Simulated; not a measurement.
A vibration from a frozen displacement in ZrB

All numbers below come from an electronic-structure code, DFT PBEsol, scalar-relativistic, plane waves, PAW. Settings: plane waves to 420 eV, k-mesh 18×18×18 (Γ-centred), Gaussian smearing 0.15 eV. No spin polarisation. Energies are free energies at this smearing, counted from the undisturbed cell; pressure is positive in compression.

Zero of the scan (as given, not relaxed at this level; it stands at 29.4 GPa, and it needn't be the usual structure):

```yaml
crystal:
  lattice:
    - [0.00000, 2.32500, 2.32500]
    - [2.32500, 0.00000, 2.32500]
    - [2.32500, 2.32500, 0.00000]
  atoms:
    - { symbol: Zr, position: [0.00000, 0.00000, 0.00000] }
    - { symbol: B, position: [0.50000, 0.50000, 0.50000] }
```

Every B atom is moved by x along the Cartesian unit vector (0.577, 0.577, 0.577); the cell and all other atoms stay fixed. The cell's volume is 25.14 Å³; the moved atoms weigh 10.810 u together and the others 91.224 u. Some rows repeat others by symmetry and weren't run.

```
  x (Å)  ΔE (meV/cell) total force on the moved atoms along the move (eV/Å) pressure (GPa)
-0.5000        1280.31                                                4.7559         43.1445
-0.4375         993.17                                                4.3966         40.0908
-0.3750         733.35                                                3.8961         37.3465
-0.3125         508.56                                                3.2866         34.9628
-0.2500         323.72                                                2.6249         32.9883
-0.1875         180.58                                                1.9513         31.4302
-0.1250          79.74                                                1.2810         30.3005
-0.0625          19.89                                                0.6369         29.6319
 0.0000           0.00                                                0.0000         29.4099
 0.0625          19.89                                               -0.6369         29.6319
 0.1250          79.74                                               -1.2810         30.3005
 0.1875         180.58                                               -1.9513         31.4302
 0.2500         323.72                                               -2.6249         32.9883
 0.3125         508.56                                               -3.2866         34.9628
 0.3750         733.35                                               -3.8961         37.3465
 0.4375         993.17                                               -4.3966         40.0908
 0.5000        1280.31                                               -4.7559         43.1445
```

**Question.** What frequency belongs to this motion?

**Answer.** The force constant is k = −dF/dx = 10.190 eV/Å², from the parabola through x = -0.0625, 0 and 0.0625. In every cell the moved atoms swing against the rest, so the mass is μ = m₁m₂/(m₁ + m₂) = 9.665 u, and ν̃ = 521.5 cm⁻¹ × √(|k|/μ) = 535 cm⁻¹, at this cell's pressure of 29.4 GPa. To first order in x, and within 1 %, the force on every atom lies along the move and, within each of the two groups, in proportion to the atom's mass, so this is itself a mode at the zone centre of this cell.

**Question.** How far does the harmonic law reach?

**Answer.** At x = -0.500 Å, kx²/2 = 1273.75 meV against the computed 1280.31 meV (+0.5 %): the well is still close to harmonic there.

**Question.** The pressure changes with x². What does that say about the frequency under compression?

**Answer.** With E = k(V)x²/2, k ∝ V^(−2γ) and x scaling with the cell as V^(1/3), P − P0 = −∂E/∂V = (2γ − 2/3) ΔE/V. At x = 0.1250 Å, V(P − P0) = 25.14 × 0.89061 / 160.2 eV = 139.73 meV and ΔE = 79.74 meV, so γ = 1/3 + V(P − P0)/(2ΔE) = 1.21. This is the Grüneisen parameter of the motion under uniform scaling of the cell: shrinking the cell evenly by 1 % in volume raises the frequency by about 1.21 %.

In a metal these slopes depend on the k mesh and the smearing.

Cost: 9 of the runs behind this (PBEsol single point; inputs of 2 atoms) needed 4 to 17 s of wall time each (median 12 s), on one thread of Arm Neoverse V2. Launch command: `dft run input.yaml --threads 1 --pin off --max-ram 2560MiB --backend cpu --events-out ev --progress --plain --runs-dir out`. The hosts were shared with other jobs. The program was a development build.
